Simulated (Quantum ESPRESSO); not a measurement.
# AlAs (F-43m) in Quantum ESPRESSO: further runs

One crystal, AlAs, is run at these levels: LDA; tasks: single point, equation of state.

Program: Quantum ESPRESSO 7.5. These are calculated values, not measurements. Logs are shortened: lines on timing, memory, paths and dates and some standing lists are left out, and cuts for length are marked.

### Step 1. The crystal as given

The structure is cubic, space group F-43m (No. 216). The conventional cell has a = 5.661 Å, b = 5.661 Å, c = 5.661 Å, α = 90.00°, β = 90.00°, γ = 90.00°. As (site symmetry -43m) has 4 Al at 2.45 Å as nearest neighbours. Around Al (site symmetry -43m) lie 4 As at 2.45 Å.

### Step 2. Single point, LDA, 21.31 Å³/atom

pw.in reads:

```
&CONTROL
  calculation = 'scf'
  prefix = 'pwscf'
  outdir = './tmp'
  pseudo_dir = './pseudo'
  tprnfor = .true.
  tstress = .true.
  disk_io = 'nowf'
/
&SYSTEM
  ibrav = 0
  nat = 2
  ntyp = 2
  ecutwfc = 100
  nbnd = 20
  occupations = 'smearing'
  smearing = 'gaussian'
  degauss = 0.00999582
/
&ELECTRONS
  conv_thr = 4d-10
  electron_maxstep = 120
  mixing_beta = 0.5
/
ATOMIC_SPECIES
As    74.9216 As.upf
Al    26.9815 Al.upf
CELL_PARAMETERS angstrom
   0.0000000000    2.7726205221    2.7726205221
   2.7726205221    0.0000000000    2.7726205221
   2.7726205221    2.7726205221    0.0000000000
ATOMIC_POSITIONS crystal
As     0.7500000000    0.7500000000    0.7500000000
Al     0.0000000000    0.0000000000    0.0000000000
K_POINTS automatic
8 8 8 0 0 0
```

Potentials or basis: PseudoDojo 0.4.1 SR LDA stringent.

Launch:

```bash
OMP_NUM_THREADS=1 pw.x -in pw.in > pw.out
```

pw.out:

```text
This program is part of the open-source Quantum ESPRESSO suite
     for quantum simulation of materials; please cite
         "P. Giannozzi et al., J. Phys.:Condens. Matter 21 395502 (2009);
         "P. Giannozzi et al., J. Phys.:Condens. Matter 29 465901 (2017);
         "P. Giannozzi et al., J. Chem. Phys. 152 154105 (2020);
     in publications or presentations arising from this work. More details at

     Message from routine setup:
     using ibrav=0 with symmetry is DISCOURAGED, use correct ibrav instead

     G-vector sticks info
     --------------------
     sticks:   dense  smooth     PW     G-vecs:    dense   smooth      PW
     Sum        1519    1519    433                38949    38949    5985

     Using Slab Decomposition

     bravais-lattice index     =            0
     lattice parameter (alat)  =       7.4098  a.u.
     unit-cell volume          =     287.6722 (a.u.)^3
     number of atoms/cell      =            2
     number of atomic types    =            2
     number of electrons       =        26.00
     number of Kohn-Sham states=           20
     kinetic-energy cutoff     =     100.0000  Ry
     charge density cutoff     =     400.0000  Ry
     scf convergence threshold =      4.0E-10
     mixing beta               =       0.5000
     number of iterations used =            8  plain     mixing
     Exchange-correlation= SLA  PW   NOGX NOGC
                           (   1   4   0   0   0   0   0)

     celldm(1)=   7.409763  celldm(2)=   0.000000  celldm(3)=   0.000000
     celldm(4)=   0.000000  celldm(5)=   0.000000  celldm(6)=   0.000000

     crystal axes: (cart. coord. in units of alat)
               a(1) = (   0.000000   0.707107   0.707107 )
               a(2) = (   0.707107   0.000000   0.707107 )
               a(3) = (   0.707107   0.707107   0.000000 )

     reciprocal axes: (cart. coord. in units 2 pi/alat)
               b(1) = ( -0.707107  0.707107  0.707107 )
               b(2) = (  0.707107 -0.707107  0.707107 )
               b(3) = (  0.707107  0.707107 -0.707107 )

     PseudoPot. # 1 for As read from file:
     As.upf
     Pseudo is Norm-conserving + core correction, Zval = 23.0
     Generated using ONCVPSP code by D. R. Hamann
     Using radial grid of 1326 points,  6 beta functions with:
                l(1) =   0
                l(2) =   0
                l(3) =   1
                l(4) =   1
                l(5) =   2
                l(6) =   2

     PseudoPot. # 2 for Al read from file:
     Al.upf
     Pseudo is Norm-conserving + core correction, Zval =  3.0
     Generated using ONCVPSP code by D. R. Hamann
     Using radial grid of 1854 points,  6 beta functions with:
                l(1) =   0
                l(2) =   0
                l(3) =   1
                l(4) =   1
                l(5) =   2
                l(6) =   2

     atomic species   valence    mass     pseudopotential
     As               23.00    74.92160     As( 1.00)
     Al                3.00    26.98150     Al( 1.00)

     24 Sym. Ops. (no inversion) found

   Cartesian axes

     site n.     atom                  positions (alat units)
         1        As     tau(   1) = (   1.0606602   1.0606602   1.0606602  )
         2        Al     tau(   2) = (   0.0000000   0.0000000   0.0000000  )

     number of k points=    29  Gaussian smearing, width (Ry)=  0.0100
                       cart. coord. in units 2pi/alat
        k(    1) = (   0.0000000   0.0000000   0.0000000), wk =   0.0039062
        k(    2) = (   0.0883883   0.0883883  -0.0883883), wk =   0.0312500
        k(    3) = (   0.1767767   0.1767767  -0.1767767), wk =   0.0312500
        k(    4) = (   0.2651650   0.2651650  -0.2651650), wk =   0.0312500
        k(    5) = (  -0.3535534  -0.3535534   0.3535534), wk =   0.0156250
        k(    6) = (   0.1767767   0.0000000   0.0000000), wk =   0.0234375
[... 21 lines left out ...]
        k(   28) = (  -0.7071068   0.1767767  -0.0000000), wk =   0.0468750
        k(   29) = (  -0.7071068   0.3535534   0.0000000), wk =   0.0234375

     Dense  grid:    38949 G-vectors     FFT dimensions: (  48,  48,  48)

     Check: negative core charge=   -0.000026

     Initial potential from superposition of free atoms

     starting charge      25.9976, renormalised to      26.0000
     Starting wfcs are   17 randomized atomic wfcs +    3 random wfcs

     Self-consistent Calculation

     iteration #  1     ecut=   100.00 Ry     beta= 0.50
     Davidson diagonalization with overlap
     ethr =  1.00E-02,  avg # of iterations =  5.6

     Threshold (ethr) on eigenvalues was too large:
     Diagonalizing with lowered threshold

     Davidson diagonalization with overlap
     ethr =  2.62E-04,  avg # of iterations =  3.1

     total energy              =    -621.43233766 Ry
     estimated scf accuracy    <       0.06844334 Ry

     iteration #  2     ecut=   100.00 Ry     beta= 0.50
     Davidson diagonalization with overlap
     ethr =  2.63E-04,  avg # of iterations =  2.2
[... 43 lines left out ...]
     total energy              =    -621.43776901 Ry
     estimated scf accuracy    <          9.0E-10 Ry

     iteration #  9     ecut=   100.00 Ry     beta= 0.50
     Davidson diagonalization with overlap
     ethr =  3.47E-12,  avg # of iterations =  2.3

     End of self-consistent calculation

          k = 0.0000 0.0000 0.0000 (  4909 PWs)   bands (ev):

  -175.5575-119.4879-119.4879-119.4879 -27.0364 -27.0364 -27.0364 -27.0221
   -27.0221  -4.7947   7.4788   7.4788   7.4788   9.8129  11.8458  11.8458
    11.8458  16.4647  16.6924  16.6924

          k = 0.0884 0.0884-0.0884 (  4858 PWs)   bands (ev):

  -175.5575-119.4879-119.4879-119.4879 -27.0363 -27.0362 -27.0362 -27.0221
   -27.0221  -4.6305   6.0105   7.3078   7.3078  10.5000  12.1431  12.1431
    12.3175  16.0166  16.0166  17.1937
[... 13 lines left out ...]
          k =-0.3536-0.3536 0.3536 (  4850 PWs)   bands (ev):

  -175.5575-119.4879-119.4879-119.4878 -27.0359 -27.0351 -27.0351 -27.0218
   -27.0218  -3.2441   1.6078   6.6116   6.6116   9.7267  12.1801  12.1801
    15.2009  18.9878  19.2924  19.2924

          k = 0.1768 0.0000 0.0000 (  4881 PWs)   bands (ev):

  -175.5575-119.4879-119.4879-119.4879 -27.0365 -27.0360 -27.0360 -27.0222
   -27.0219  -4.5754   6.0892   6.9417   6.9417  11.1464  11.2389  12.7053
    12.7053  14.9019  16.9787  17.6252

          k = 0.2652 0.0884-0.0884 (  4861 PWs)   bands (ev):

  -175.5575-119.4879-119.4879-119.4879 -27.0365 -27.0356 -27.0356 -27.0222
   -27.0218  -4.2128   4.5028   6.5329   6.5828  10.8869  11.8155  13.1797
    13.3364  15.2162  17.0035  18.2858
[... 19 lines left out ...]
          k =-0.0884-0.2652 0.2652 (  4841 PWs)   bands (ev):

  -175.5575-119.4879-119.4879-119.4878 -27.0361 -27.0355 -27.0354 -27.0220
   -27.0218  -3.8479   3.3417   5.7002   6.9674  10.9658  12.4337  12.6034
    14.1102  15.1765  17.4568  18.6845

          k = 0.0000-0.1768 0.1768 (  4858 PWs)   bands (ev):

  -175.5575-119.4879-119.4879-119.4879 -27.0363 -27.0360 -27.0358 -27.0221
   -27.0219  -4.3668   4.9543   6.3407   7.3119  11.1584  12.0053  12.2547
    13.3800  15.0208  16.3428  18.3255

          k = 0.3536 0.0000 0.0000 (  4833 PWs)   bands (ev):

  -175.5575-119.4879-119.4879-119.4878 -27.0369 -27.0351 -27.0351 -27.0224
   -27.0215  -3.9579   4.1849   6.0439   6.0439  10.0069  11.2850  14.5283
    14.5283  15.1967  17.8352  20.0240

          k = 0.4419 0.0884-0.0884 (  4852 PWs)   bands (ev):

  -175.5575-119.4879-119.4879-119.4878 -27.0369 -27.0347 -27.0346 -27.0225
   -27.0213  -3.4779   3.0997   5.3812   5.7583   9.9177  11.2543  14.3507
    14.9620  17.4757  18.7968  20.1726
[... 7 lines left out ...]
          k =-0.0884-0.4419 0.4419 (  4864 PWs)   bands (ev):

  -175.5575-119.4879-119.4879-119.4879 -27.0359 -27.0350 -27.0346 -27.0221
   -27.0216  -2.9253   2.1268   4.1102   6.0459  10.2838  13.5276  14.1182
    15.2326  16.3037  16.7470  20.3554

          k = 0.0000-0.3536 0.3536 (  4852 PWs)   bands (ev):

  -175.5575-119.4879-119.4879-119.4879 -27.0358 -27.0353 -27.0351 -27.0219
   -27.0219  -3.3407   2.7506   4.3982   6.5287  10.9110  13.3578  13.5170
    14.0108  15.2117  18.0298  20.2492

          k = 0.5303-0.0000 0.0000 (  4856 PWs)   bands (ev):

  -175.5575-119.4879-119.4879-119.4879 -27.0373 -27.0342 -27.0342 -27.0227
   -27.0211  -3.1239   2.5630   5.3943   5.3943   9.0931  10.0978  16.6220
    16.6220  17.8084  19.2471  22.0688

          k =-0.0884-0.6187 0.6187 (  4858 PWs)   bands (ev):

  -175.5575-119.4879-119.4879-119.4879 -27.0371 -27.0341 -27.0340 -27.0227
   -27.0210  -2.7625   2.0700   4.6570   5.3235   9.2133  10.5555  16.5854
    16.7629  18.7803  19.5580  21.0528

          k = 0.0000-0.5303 0.5303 (  4882 PWs)   bands (ev):

  -175.5575-119.4879-119.4879-119.4879 -27.0365 -27.0344 -27.0342 -27.0225
   -27.0213  -2.6750   2.1056   3.7942   5.5616   9.6014  12.5179  15.8836
    16.0762  16.5285  17.4328  22.6504

          k =-0.7071 0.0000 0.0000 (  4880 PWs)   bands (ev):

  -175.5575-119.4879-119.4879-119.4879 -27.0374 -27.0338 -27.0338 -27.0229
   -27.0209  -2.6437   1.8159   5.1655   5.1655   8.7242   9.6942  18.1566
    18.1566  19.7260  20.5015  20.5028

          k = 0.3536 0.1768 0.0000 (  4854 PWs)   bands (ev):

  -175.5575-119.4879-119.4879-119.4879 -27.0365 -27.0352 -27.0351 -27.0223
   -27.0216  -3.7876   3.5836   5.3828   6.4418  11.0786  11.9515  12.7889
    14.1935  15.8745  18.1774  19.8649

          k =-0.2652-0.4419 0.6187 (  4852 PWs)   bands (ev):

  -175.5575-119.4879-119.4879-119.4879 -27.0361 -27.0351 -27.0347 -27.0222
   -27.0216  -3.2441   2.4931   4.7678   6.0270  11.1941  12.0069  13.3816
    14.5114  17.0884  18.2762  19.9152
[... 13 lines left out ...]
          k =-0.0884-0.4419 0.6187 (  4865 PWs)   bands (ev):

  -175.5575-119.4879-119.4879-119.4879 -27.0363 -27.0349 -27.0340 -27.0224
   -27.0214  -2.7257   2.1741   4.0288   5.1112  10.6415  12.6740  13.6961
    15.8474  16.8661  19.4184  20.9026

          k = 0.0000-0.3536 0.5303 (  4865 PWs)   bands (ev):

  -175.5575-119.4879-119.4879-119.4879 -27.0358 -27.0353 -27.0342 -27.0222
   -27.0215  -2.8344   2.3025   3.8708   5.4537  11.1342  12.8461  13.6831
    15.4397  16.3363  17.7060  21.9184

          k =-0.7071 0.1768-0.0000 (  4866 PWs)   bands (ev):

  -175.5575-119.4879-119.4879-119.4879 -27.0369 -27.0343 -27.0338 -27.0227
   -27.0211  -2.6247   1.9848   4.5871   4.7490   9.8667  10.8768  15.8352
    16.6253  18.3774  20.2920  20.3806

          k =-0.7071 0.3536 0.0000 (  4888 PWs)   bands (ev):

  -175.5575-119.4879-119.4879-119.4879 -27.0359 -27.0353 -27.0338 -27.0224
   -27.0214  -2.6053   2.2128   4.0437   4.4319  11.7686  13.3282  13.3692
    13.5473  18.4102  20.2920  20.4367

     the Fermi energy is     8.1167 ev

!    total energy              =    -621.43776901 Ry
     estimated scf accuracy    <          2.2E-11 Ry
     smearing contrib. (-TS)   =      -0.00000000 Ry
     internal energy E=F+TS    =    -621.43776901 Ry

     The total energy is F=E-TS. E is the sum of the following terms:
     one-electron contribution =    -592.46462401 Ry
     hartree contribution      =     281.23713218 Ry
     xc contribution           =     -64.25873701 Ry
     ewald contribution        =    -245.95154017 Ry

     convergence has been achieved in   9 iterations

     Forces acting on atoms (cartesian axes, Ry/au):

     atom    1 type  1   force =     0.00000000    0.00000000    0.00000000
     atom    2 type  2   force =     0.00000000   -0.00000000    0.00000000

     Total force =     0.000000     Total SCF correction =     0.000000

     Computing stress (Cartesian axis) and pressure

          total   stress  (Ry/bohr**3)                   (kbar)     P=       33.06
   0.00022474   0.00000000   0.00000000           33.06        0.00        0.00
  -0.00000000   0.00022474   0.00000000           -0.00       33.06        0.00
   0.00000000   0.00000000   0.00022474            0.00        0.00       33.06

=------------------------------------------------------------------------------=
   JOB DONE.
=------------------------------------------------------------------------------=
```

Wall time 29 s (1 thread of INTEL XEON PLATINUM 8581C at 2.10GHz (Emerald Rapids), shared host); peak memory 0.11 GiB.

Results:

| Property | Result |
| --- | --- |
| Free energy | -8455.0916 eV |
| Pressure | 3.3 GPa |
| Band gap on the k mesh | 1.25 eV, indirect (least direct gap 2.33 eV) |

### Step 3. Single point, LDA, 21.77 Å³/atom

Changes to pw.in since step 2:

```diff
@@ -28,5 +28,5 @@
 CELL_PARAMETERS angstrom
-   0.0000000000    2.7726205221    2.7726205221
-   2.7726205221    0.0000000000    2.7726205221
-   2.7726205221    2.7726205221    0.0000000000
+   0.0000000000    2.7921466621    2.7921466621
+   2.7921466621    0.0000000000    2.7921466621
+   2.7921466621    2.7921466621    0.0000000000
 ATOMIC_POSITIONS crystal
```

Potentials or basis: PseudoDojo 0.4.1 SR LDA stringent.

Launch:

```bash
OMP_NUM_THREADS=1 pw.x -in pw.in > pw.out
```

Run time: 30 s. Hardware: 1 thread of INTEL XEON PLATINUM 8581C at 2.10GHz (Emerald Rapids), shared host; peak memory 0.11 GiB.

Results (log left out):

| Property | Result |
| --- | --- |
| Free energy | -8455.1065 eV |
| Pressure | 1.5 GPa |
| Band gap on the k mesh | 1.28 eV, indirect (least direct gap 2.16 eV) |

### Step 4. Single point, LDA, 22.22 Å³/atom

Changes to pw.in since step 3:

```diff
@@ -28,5 +28,5 @@
 CELL_PARAMETERS angstrom
-   0.0000000000    2.7921466621    2.7921466621
-   2.7921466621    0.0000000000    2.7921466621
-   2.7921466621    2.7921466621    0.0000000000
+   0.0000000000    2.8114034545    2.8114034545
+   2.8114034545    0.0000000000    2.8114034545
+   2.8114034545    2.8114034545    0.0000000000
 ATOMIC_POSITIONS crystal
```

Launch:

```bash
OMP_NUM_THREADS=1 pw.x -in pw.in > pw.out
```

Wall time 29 s (1 thread of INTEL XEON PLATINUM 8581C at 2.10GHz (Emerald Rapids), shared host); peak memory 0.11 GiB.

Results (log left out):

```
Free energy            : -8455.1117 eV
Pressure               : -0.1 GPa
Band gap on the k mesh : 1.32 eV, indirect (least direct gap 2.00 eV)
```

### Step 5. Single point, LDA, 22.67 Å³/atom

Changes to pw.in since step 4:

```diff
@@ -28,5 +28,5 @@
 CELL_PARAMETERS angstrom
-   0.0000000000    2.8114034545    2.8114034545
-   2.8114034545    0.0000000000    2.8114034545
-   2.8114034545    2.8114034545    0.0000000000
+   0.0000000000    2.8304000000    2.8304000000
+   2.8304000000    0.0000000000    2.8304000000
+   2.8304000000    2.8304000000    0.0000000000
 ATOMIC_POSITIONS crystal
```

Launch:

```bash
OMP_NUM_THREADS=1 pw.x -in pw.in > pw.out
```

Wall time 29 s (1 thread of INTEL XEON PLATINUM 8581C at 2.10GHz (Emerald Rapids), shared host); peak memory 0.12 GiB.

Results (log left out):

* Free energy: -8455.1081 eV
* Pressure: -1.6 GPa
* Band gap on the k mesh: 1.35 eV, indirect (least direct gap 1.84 eV)

### Step 6. Single point, LDA, 23.13 Å³/atom

Changes to pw.in since step 5:

```diff
@@ -28,5 +28,5 @@
 CELL_PARAMETERS angstrom
-   0.0000000000    2.8304000000    2.8304000000
-   2.8304000000    0.0000000000    2.8304000000
-   2.8304000000    2.8304000000    0.0000000000
+   0.0000000000    2.8491449171    2.8491449171
+   2.8491449171    0.0000000000    2.8491449171
+   2.8491449171    2.8491449171    0.0000000000
 ATOMIC_POSITIONS crystal
```

Potentials or basis: PseudoDojo 0.4.1 SR LDA stringent.

Launch:

```bash
OMP_NUM_THREADS=1 pw.x -in pw.in > pw.out
```

Run time: 30 s. Hardware: 1 thread of INTEL XEON PLATINUM 8581C at 2.10GHz (Emerald Rapids), shared host; peak memory 0.12 GiB.

Results (log left out):

- Free energy: -8455.0966 eV
- Pressure: -2.9 GPa
- Band gap on the k mesh: 1.38 eV, indirect (least direct gap 1.69 eV)

### Step 7. Single point, LDA, 23.58 Å³/atom

Changes to pw.in since step 6:

```diff
@@ -28,5 +28,5 @@
 CELL_PARAMETERS angstrom
-   0.0000000000    2.8491449171    2.8491449171
-   2.8491449171    0.0000000000    2.8491449171
-   2.8491449171    2.8491449171    0.0000000000
+   0.0000000000    2.8676463766    2.8676463766
+   2.8676463766    0.0000000000    2.8676463766
+   2.8676463766    2.8676463766    0.0000000000
 ATOMIC_POSITIONS crystal
```

Launch:

```bash
OMP_NUM_THREADS=1 pw.x -in pw.in > pw.out
```

Run time: 29 s. Hardware: 1 thread of INTEL XEON PLATINUM 8581C at 2.10GHz (Emerald Rapids), shared host; peak memory 0.12 GiB.

The run converged. Its results:

```yaml
Free_energy: -8455.0781 eV
Pressure: -4.1 GPa
Band_gap_on_the_k_mesh: 1.41 eV, indirect (least direct gap 1.54 eV)
```

### Step 8. Single point, LDA, 24.04 Å³/atom

Changes to pw.in since step 7:

```diff
@@ -28,5 +28,5 @@
 CELL_PARAMETERS angstrom
-   0.0000000000    2.8676463766    2.8676463766
-   2.8676463766    0.0000000000    2.8676463766
-   2.8676463766    2.8676463766    0.0000000000
+   0.0000000000    2.8859121326    2.8859121326
+   2.8859121326    0.0000000000    2.8859121326
+   2.8859121326    2.8859121326    0.0000000000
 ATOMIC_POSITIONS crystal
```

Launch:

```bash
OMP_NUM_THREADS=1 pw.x -in pw.in > pw.out
```

Run time: 32 s. Hardware: 1 thread of INTEL XEON PLATINUM 8581C at 2.10GHz (Emerald Rapids), shared host; peak memory 0.12 GiB.

Results (log left out):

* Free energy: -8455.0532 eV
* Pressure: -5.1 GPa
* Band gap on the k mesh: 1.39 eV, direct

### Step 9. Equation of state, LDA

Potentials or basis: PseudoDojo 0.4.1 SR LDA stringent.

No new run: the results of the series are fitted here.

What came out:

```yaml
Equilibrium_volume: 22.25 Å³/atom
Bulk_modulus: 75 GPa
Pressure_derivative_of_the_bulk_modulus: 4.3
```

Energy against volume, from the lowest point:
```csv
volume (Å³/atom),energy (meV/atom)
21.314,10.04
21.768,2.59
22.221,0.00
22.675,1.80
23.128,7.52
23.582,16.80
24.035,29.22
```

LDA usually gives volumes a few per cent too small. Zero-point motion and thermal expansion aren't in these numbers.
